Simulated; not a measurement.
# Fixed-spin-moment curve of MnRh, part 2 of 2

Wanted: the fixed-spin-moment curve of MnRh at one geometry. We look at MnRh: the deposited crystal structure (space group P4/mmm), with 2 atoms per cell. Source: COD entry 1538826, which need not be the ambient phase.

DFT PBE, PAW, plane waves, scalar-relativistic. The steps go on from the part before.

### 9 Total moment fixed at 2.04 μB

The input, input.yaml:

```yaml
crystal:
  lattice:
    - [2.77892965, 0.0, 0.0]
    - [0.0, 2.77892965, 0.0]
    - [0.0, 0.0, 3.56]
  atoms:
    - { symbol: Mn, position: [0.0, 0.0, 0.0], spin: 1.669 }
    - { symbol: Rh, position: [0.5, 0.5, 0.5], spin: 0.371 }
magnetization:
  spin_polarized: true
  initial_magnetization: 2.04
  spin_locking: { lock_magnetization: hard }
hamiltonian:
  xc: pbe
  pseudopotentials: { kind: paw }
basis:
  ecutwfc: 420
kpoints:
  mp_grid: { grid: [10, 10, 8] }
scf:
  occupations: { method: fermi_dirac, width: 0.1 }
  lower_state_search: "off"
  max_iter: 150
output:
  forces: true
  stress: true
```

Launch:

```sh
> dft run input.yaml --threads 2 --pin off --max-ram 5120MiB --backend cpu --events-out ev --progress --plain --runs-dir out
```

The log of the run, shortened:

```text
[... 23 lines as in an earlier run ...]
Starting moments: Σ|m| = 2.04 μB on 2 of 2 sites
[... 2 lines as in an earlier run ...]
SCF iter   1: F=—  HF=-10303.743959 eV  |F-HF|=—  |Δ(HF+E_count)|=         —  Δρ=1.40e-1 (↑1.40e-1 ↓1.34e-1)  dr2=3.17e1  dr2_m=5.37e-2  M=2.040 μB ∫|m|=2.044 μB  β_m=0.30  ethr=3.10e-3  ⟨swp⟩=4.3  Hψ=16923  notcnv=0
[...]
SCF iter  15: F=-10301.750073 eV  HF=-10301.750073 eV  |F-HF|=2.93e-8  |Δ(HF+E_count)|=  3.60e-10  Δρ=5.36e-6 (↑5.36e-6 ↓4.96e-6)  dr2=3.17e-8  dr2_m=7.34e-10  M=2.040 μB ∫|m|=2.475 μB  ethr=3.13e-10  ⟨swp⟩=2.2  Hψ=13532  notcnv=0
[...]
SCF converged after 15 iterations
[... 1 line as in an earlier run ...]
Magnetization: 2.0400 μB (17.0200 up, 14.9800 down)
Absolute magnetization: 2.4722 μB (∫|ρ↑−ρ↓|, with the PAW one-centre terms)
Spin contamination: 0.1748 ħ² per cell (⟨S²⟩ above its minimum at these occupations)
Per-site moments (μB) at R_I (Å): [(2.1851333775043686, 1.0936793994934704), (-0.14625784498654762, 1.0936793994934704)]
Free energy (F): -10301.750073 eV
[...]
E sigma→0 (E₀):  -10301.697494 eV
Entropy (-TS):   -0.105158 eV (-52.579 meV/atom)
Fermi energy:    18.855132 (↑ 18.725499, ↓ 18.984766) eV
[...]
--- Forces (eV/Å), atoms counted from 1 ---
  atom   1  Mn     0.00000000     0.00000000     0.00000000
  atom   2  Rh     0.00000000    -0.00000000     0.00000000
[...]
--- Stress (GPa, compression-positive) ---
      -13.633337       0.000000       0.000000
        0.000000     -13.633337       0.000000
        0.000000       0.000000      -5.429185
  P = ⅓ Tr σ = -10.8986 GPa (-108.986 kbar)
```

It took 3.4 s on 2 threads of Intel Xeon Platinum 8488C (Sapphire Rapids), shared host; peak memory 0.44 GiB.

Moments: Mn1 2.19, Rh2 -0.15 μB; total 2.04 μB per cell; the free energy is 144 meV per cell above that of step 2.

### 10 Total moment fixed at 3.4 μB

input.yaml, as its differences from that of step 9:

```diff
@@ -6,7 +6,7 @@
   atoms:
-    - { symbol: Mn, position: [0.0, 0.0, 0.0], spin: 1.669 }
-    - { symbol: Rh, position: [0.5, 0.5, 0.5], spin: 0.371 }
+    - { symbol: Mn, position: [0.0, 0.0, 0.0], spin: 2.782 }
+    - { symbol: Rh, position: [0.5, 0.5, 0.5], spin: 0.618 }
 magnetization:
   spin_polarized: true
-  initial_magnetization: 2.04
+  initial_magnetization: 3.4
   spin_locking: { lock_magnetization: hard }
```

Launch:

```sh
> dft run input.yaml --threads 2 --pin off --max-ram 5120MiB --backend cpu --events-out ev --progress --plain --runs-dir out
```

The log of the run, shortened:

```text
[... 23 lines as in an earlier run ...]
Starting moments: Σ|m| = 3.4 μB on 2 of 2 sites
[... 2 lines as in an earlier run ...]
SCF iter   1: F=—  HF=-10303.318147 eV  |F-HF|=—  |Δ(HF+E_count)|=         —  Δρ=1.21e-1 (↑1.10e-1 ↓1.21e-1)  dr2=2.19e1  dr2_m=7.72e-2  M=3.400 μB ∫|m|=3.401 μB  β_m=0.30  ethr=3.10e-3  ⟨swp⟩=4.3  Hψ=16943  notcnv=0
[...]
SCF iter  12: F=-10301.893634 eV  HF=-10301.893634 eV  |F-HF|=2.70e-8  |Δ(HF+E_count)|=   5.58e-8  Δρ=8.87e-6 (↑2.89e-6 ↓8.87e-6)  dr2=3.32e-8  dr2_m=5.27e-9  M=3.400 μB ∫|m|=3.540 μB  ethr=3.13e-10  ⟨swp⟩=2.9  Hψ=15054  notcnv=0
[...]
SCF converged after 12 iterations
[... 1 line as in an earlier run ...]
Magnetization: 3.4000 μB (17.7000 up, 14.3000 down)
Absolute magnetization: 3.5372 μB (∫|ρ↑−ρ↓|, with the PAW one-centre terms)
Spin contamination: 0.1829 ħ² per cell (⟨S²⟩ above its minimum at these occupations)
Per-site moments (μB) at R_I (Å): [(3.2272791086760755, 1.0936793994934704), (0.09884625445773615, 1.0936793994934704)]
Free energy (F): -10301.893634 eV
[...]
E sigma→0 (E₀):  -10301.851164 eV
Entropy (-TS):   -0.084940 eV (-42.470 meV/atom)
Fermi energy:    18.964553 (↑ 18.976349, ↓ 18.952757) eV
[... 15 lines left out: energy terms ...]
--- Forces (eV/Å), atoms counted from 1 ---
  atom   1  Mn     0.00000000     0.00000000     0.00000000
  atom   2  Rh     0.00000000     0.00000000     0.00000000
[...]
--- Stress (GPa, compression-positive) ---
        3.146039       0.000000       0.000000
        0.000000       3.146039       0.000000
        0.000000       0.000000      -4.140617
  P = ⅓ Tr σ = 0.7172 GPa (7.172 kbar)
```

Wall time 3 s (2 threads of Intel Xeon Platinum 8488C (Sapphire Rapids), shared host); peak memory 0.44 GiB.

Site moments Mn1 3.23, Rh2 0.10 μB, total 3.40 μB; the free energy is that of step 2 within 0.5 meV.

### 11 Total moment fixed at 4.75 μB

input.yaml, as its differences from that of step 10:

```diff
@@ -6,7 +6,7 @@
   atoms:
-    - { symbol: Mn, position: [0.0, 0.0, 0.0], spin: 2.782 }
-    - { symbol: Rh, position: [0.5, 0.5, 0.5], spin: 0.618 }
+    - { symbol: Mn, position: [0.0, 0.0, 0.0], spin: 3.886 }
+    - { symbol: Rh, position: [0.5, 0.5, 0.5], spin: 0.864 }
 magnetization:
   spin_polarized: true
-  initial_magnetization: 3.4
+  initial_magnetization: 4.75
   spin_locking: { lock_magnetization: hard }
```

Launch:

```sh
> dft run input.yaml --threads 2 --pin off --max-ram 5120MiB --backend cpu --events-out ev --progress --plain --runs-dir out
```

The log of the run, shortened:

```text
[... 23 lines as in an earlier run ...]
Starting moments: Σ|m| = 4.75 μB on 2 of 2 sites
[... 2 lines as in an earlier run ...]
SCF iter   1: F=—  HF=-10302.530177 eV  |F-HF|=—  |Δ(HF+E_count)|=         —  Δρ=1.17e-1 (↑6.89e-2 ↓1.17e-1)  dr2=1.34e1  dr2_m=2.42e-1  M=4.750 μB ∫|m|=4.750 μB  β_m=0.30  ethr=3.10e-3  ⟨swp⟩=4.7  Hψ=17969  notcnv=0
[...]
SCF iter  11: F=-10301.611849 eV  HF=-10301.611849 eV  |F-HF|=2.38e-9  |Δ(HF+E_count)|=   1.84e-9  Δρ=1.62e-6 (↑1.62e-6 ↓1.24e-6)  dr2=2.62e-9  dr2_m=4.75e-11  M=4.750 μB ∫|m|=4.754 μB  ethr=6.54e-11  ⟨swp⟩=2.0  Hψ=11966  notcnv=0
[...]
SCF converged after 11 iterations
[... 1 line as in an earlier run ...]
an eigenvalue changed by more than its tolerance at an iteration that met the thresholds in force, so the SCF went on 1 time: the last check found none over its tolerance
Magnetization: 4.7500 μB (18.3750 up, 13.6250 down)
Absolute magnetization: 4.7541 μB (∫|ρ↑−ρ↓|, with the PAW one-centre terms)
Spin contamination: 0.0567 ħ² per cell (⟨S²⟩ above its minimum at these occupations)
Per-site moments (μB) at R_I (Å): [(3.7376256760401456, 1.0936793994934704), (0.7743519696823319, 1.0936793994934704)]
Free energy (F): -10301.611849 eV
[...]
E sigma→0 (E₀):  -10301.577103 eV
Entropy (-TS):   -0.069492 eV (-34.746 meV/atom)
Fermi energy:    18.927664 (↑ 19.351604, ↓ 18.503723) eV
[... 15 lines left out: energy terms ...]
--- Forces (eV/Å), atoms counted from 1 ---
  atom   1  Mn    -0.00000000     0.00000000     0.00000000
  atom   2  Rh     0.00000000    -0.00000000     0.00000000
[...]
--- Stress (GPa, compression-positive) ---
       15.016282       0.000000       0.000000
        0.000000      15.016282       0.000000
        0.000000       0.000000       4.193043
  P = ⅓ Tr σ = 11.4085 GPa (114.085 kbar)
```

Wall time 4.2 s (2 threads of Intel Xeon Platinum 8488C (Sapphire Rapids), shared host); peak memory 0.44 GiB.

Site moments Mn1 3.74, Rh2 0.77 μB, total 4.75 μB; the free energy is 282 meV per cell above that of step 2.

### 12 Parallel moments scaled by 0.1, free total moment

The input, input.yaml:

```yaml
crystal:
  lattice:
    - [2.77892965, 0.0, 0.0]
    - [0.0, 2.77892965, 0.0]
    - [0.0, 0.0, 3.56]
  atoms:
    - { symbol: Mn, position: [0.0, 0.0, 0.0], spin: 0.45 }
    - { symbol: Rh, position: [0.5, 0.5, 0.5], spin: 0.1 }
magnetization:
  spin_polarized: true
hamiltonian:
  xc: pbe
  pseudopotentials: { kind: paw }
basis:
  ecutwfc: 420
kpoints:
  mp_grid: { grid: [10, 10, 8] }
scf:
  occupations: { method: fermi_dirac, width: 0.1 }
  lower_state_search: "off"
output:
  forces: true
  stress: true
```

Launch:

```sh
> dft run input.yaml --threads 2 --pin off --max-ram 5120MiB --backend cpu --events-out ev --progress --plain --runs-dir out
```

The log of the run, shortened:

```text
[... 22 lines as in an earlier run ...]
Starting moments: Σ|m| = 0.55 μB on 2 of 2 sites
[... 2 lines as in an earlier run ...]
SCF iter   1: F=—  HF=-10303.949988 eV  |F-HF|=—  |Δ(HF+E_count)|=         —  Δρ=1.50e-1 (↑1.45e-1 ↓1.50e-1)  dr2=3.72e1  dr2_m=1.24e-2  M=0.380 μB ∫|m|=0.388 μB  β_m=0.30  ethr=3.10e-3  ⟨swp⟩=4.1  Hψ=16163  notcnv=0
[...]
spin-set hold released at iteration 20 (site moments' squared step at or under half its running peak, from the soft ceiling on): the magnetisation degrees of freedom join the quasi-Newton model from the next iteration; the mixer history was flushed
[...]
SCF iter  48: F=-10301.893906 eV  HF=-10301.893906 eV  |F-HF|=8.91e-10  |Δ(HF+E_count)|=   1.94e-9  Δρ=3.36e-6 (↑3.36e-6 ↓2.70e-6)  dr2=1.94e-9  dr2_m=1.41e-9  M=3.354 μB ∫|m|=3.508 μB  ethr=1.72e-10  ⟨swp⟩=3.1  Hψ=12099  notcnv=0
[...]
SCF converged after 48 iterations
Magnetization: 3.3540 μB (17.6770 up, 14.3230 down)
Absolute magnetization: 3.5049 μB (∫|ρ↑−ρ↓|, with the PAW one-centre terms)
Spin contamination: 0.1862 ħ² per cell (⟨S²⟩ above its minimum at these occupations)
Per-site moments (μB) at R_I (Å): [(3.2033050478265537, 1.0936793994934704), (0.08128928063008836, 1.0936793994934704)]
Free energy (F): -10301.893906 eV
[...]
E sigma→0 (E₀):  -10301.851474 eV
Entropy (-TS):   -0.084864 eV (-42.432 meV/atom)
Fermi energy:    18.963736 eV
[... 15 lines left out: energy terms ...]
--- Forces (eV/Å), atoms counted from 1 ---
  atom   1  Mn    -0.00000000     0.00000000     0.00000000
  atom   2  Rh     0.00000000    -0.00000000     0.00000000
[...]
--- Stress (GPa, compression-positive) ---
        2.626518       0.000000       0.000000
        0.000000       2.626518       0.000000
        0.000000       0.000000      -4.172797
  P = ⅓ Tr σ = 0.3601 GPa (3.601 kbar)
```

Run time: 11 s. Hardware: 2 threads of Intel Xeon Platinum 8488C (Sapphire Rapids), shared host; peak memory 0.44 GiB.

Site moments Mn1 3.20, Rh2 0.08 μB, total 3.35 μB; the free energy is that of step 2 within 0.5 meV.

### 13 All fixed-moment runs in order of M

```csv
M (μB/cell),above lowest (meV/cell),moments of Mn1 Rh2 (μB),pressure (GPa)
0.00,440,0.00 0.00,-19.7
0.68,353,0.89 -0.19,-17.8
1.36,234,1.55 -0.18,-15.3
2.04,144,2.19 -0.15,-10.9
2.72,47,2.80 -0.10,-4.8
3.40,0,3.23 0.10,0.7
4.08,72,3.53 0.40,5.9
4.75,282,3.74 0.77,11.4
5.43,673,3.95 1.14,18.7
```

The 11 runs of this session took 44 s in all, from 2.2 s to 11 s each.

M (μB), meV per cell and a bar:
```
     0.00        440 ####################
     0.68        353 ################
     1.36        234 ##########
     2.04        144 ######
     2.72         47 ##
     3.40          0 
     4.08         72 ###
     4.75        282 #############
     5.43        673 ##############################
```

### 14 What came out

This closing draws on all 2 parts.

| quantity | value |
| --- | --- |
| lowest fixed-moment run | M = 3.40 μB, 0 meV above the lowest run |
| free runs end at | 3.35 μB (0 meV), 3.35 μB (0 meV) |
| cost of M = 0 (from this start; opposed moments can cost less) | 440 meV per cell |
| cost of the largest M | 673 meV per cell at 5.43 μB |

**Reading.** Of the moments tried, 3.40 μB costs least. The free SCF ends at 3.35 μB, and no fixed run lies below it. With one magnetic atom in the cell only a ferromagnet fits; an antiferromagnetic order, which needs a larger cell, may lie lower.
